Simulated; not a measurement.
Where the states of HgSe lie

```
Hg Se
1.0
     0.00000    2.90461    2.90461
     2.90461    0.00000    2.90461
     2.90461    2.90461    0.00000
Hg Se
1 1
Direct
  0.00000 0.00000 0.00000
  0.50000 0.50000 0.50000
```

Structure from Materials Project entry mp-957 (possibly hypothetical), not relaxed further.

No spin–orbit coupling, which matters for the heavy atoms here.

Computed with DFT, PBEsol, all-electron LAPW, scalar-relativistic.

Settings: a Γ-centred 10×10×10 k mesh, Fermi–Dirac smearing of 0.03 eV, basis error target 0.25 meV/atom, no spin polarisation.

(1) Where is the centre of the filled Hg 5d states between -14 eV and the top of the filled states?

(2) Tabulate the density of states.

Results:

(1) -6.09 eV from the Fermi level.

(2) States per eV and cell, averaged over 0.6 eV, from -7.0 to 6.0 eV, with energies (bin centres) from the Fermi level; empty bins are left out. The partial columns, the largest 4 alone, are projections on Löwdin-orthogonalised atomic shells (those that the program's projection atoms carry: the occupied ones and, for some elements, an empty d or f shell; other empty shells have no column), summed over atoms of an element. Weights on diffuse s and p shells depend on that basis and aren't pure angular character.
| E (eV) | total | Hg 5d | Se 4p | Hg 6s | Se 4s |
| --- | --- | --- | --- | --- | --- |
| -6.8 | 3.96 | 3.24 | 0.56 | 0.15 | 0.01 |
| -6.2 | 11.66 | 11.16 | 0.41 | 0.04 | 0.04 |
| -5.6 | 1.05 | 0.97 | 0.03 | 0.00 | 0.05 |
| -5.0 | 0.56 | 0.18 | 0.19 | 0.19 | 0.01 |
| -4.4 | 1.85 | 0.35 | 0.74 | 0.68 | 0.07 |
| -3.8 | 0.76 | 0.09 | 0.36 | 0.24 | 0.06 |
| -3.2 | 0.54 | 0.03 | 0.38 | 0.09 | 0.02 |
| -2.6 | 0.83 | 0.05 | 0.67 | 0.06 | 0.01 |
| -2.0 | 1.40 | 0.08 | 1.21 | 0.04 | 0.01 |
| -1.4 | 1.55 | 0.10 | 1.33 | 0.04 | 0.01 |
| -0.8 | 1.51 | 0.10 | 1.28 | 0.06 | 0.01 |
| -0.2 | 1.27 | 0.11 | 1.03 | 0.08 | 0.01 |
| 0.4 | 0.29 | 0.01 | 0.14 | 0.12 | 0.01 |
| 1.0 | 0.42 | 0.01 | 0.19 | 0.18 | 0.01 |
| 1.6 | 0.81 | 0.02 | 0.38 | 0.33 | 0.01 |
| 2.2 | 0.92 | 0.02 | 0.40 | 0.37 | 0.01 |
| 2.8 | 0.62 | 0.01 | 0.20 | 0.21 | 0.01 |
| 3.4 | 0.08 | 0.00 | 0.02 | 0.02 | 0.00 |
| 4.0 | 0.45 | 0.00 | 0.06 | 0.05 | 0.00 |
| 4.6 | 0.77 | 0.00 | 0.04 | 0.03 | 0.00 |
| 5.2 | 0.90 | 0.00 | 0.03 | 0.02 | 0.00 |
| 5.8 | 1.13 | 0.00 | 0.03 | 0.01 | 0.00 |

Timing: the run behind this (2 atoms in its input) took 55 s of wall time on one thread (processor not recorded). The program was a development build.
